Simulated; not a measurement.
## InGa2N3: the gap against volume

InGa2N3, Cmc2_1, a = 10.021 Å, b = 5.780 Å, c = 5.398 Å. The structure is a Materials Project entry; whether it is the stable form wasn't checked. The program: PBE, PAW, 420 eV, Γ-centred 6×6×6 mesh on 12 atoms, Gaussian smearing 0.02 eV; no spin polarisation. Shape and atoms are relaxed at each volume; x = ln(V/V0) with V0 = 13.028 Å³/atom. The gap is read at the mesh points alone.

```
      x gap y (eV)
-0.0619       1.185
-0.0305       1.029
 0.0000       0.875
 0.0296       0.724
 0.0583           ?
```

Question: Fit a straight line to the other rows, give the volume deformation potential of the gap and its pressure coefficient, and predict the missing gap. B0 = 153.6 GPa.

Answer: Means x = -0.01570, y = 0.95325; Σ(Δx)² = 0.004652, ΣΔxΔy = -0.02344; the slope is their ratio. y = 0.8741 − 5.039 x. The slope is the deformation potential a = dE_g/d ln V = -5.04 eV, and dE_g/dP = −a/B0 = 32.8 meV/GPa. At x = 0.0583 the fit asked for gives 0.580 eV. The run gave 0.577 eV, so the fit is 0.003 eV too high, a small miss on the scale of the series. The form still works here, 31 % of the fitted range beyond its end.

Semilocal functionals give gaps under the measured ones; changes of the gap mostly carry over better.

Wall time of the runs with 12 atoms in the input, where recorded: PBE fixed-volume relaxation (4 runs), 38 to 51 s each on 2 threads of Intel Xeon 6975P-C (Granite Rapids); PBE cell relaxation, 2.4 min on 2 threads of Arm Neoverse V1. The times give a sense of scale, and aren't a controlled comparison. The hosts were shared, so the times are rough. The program was a development build.
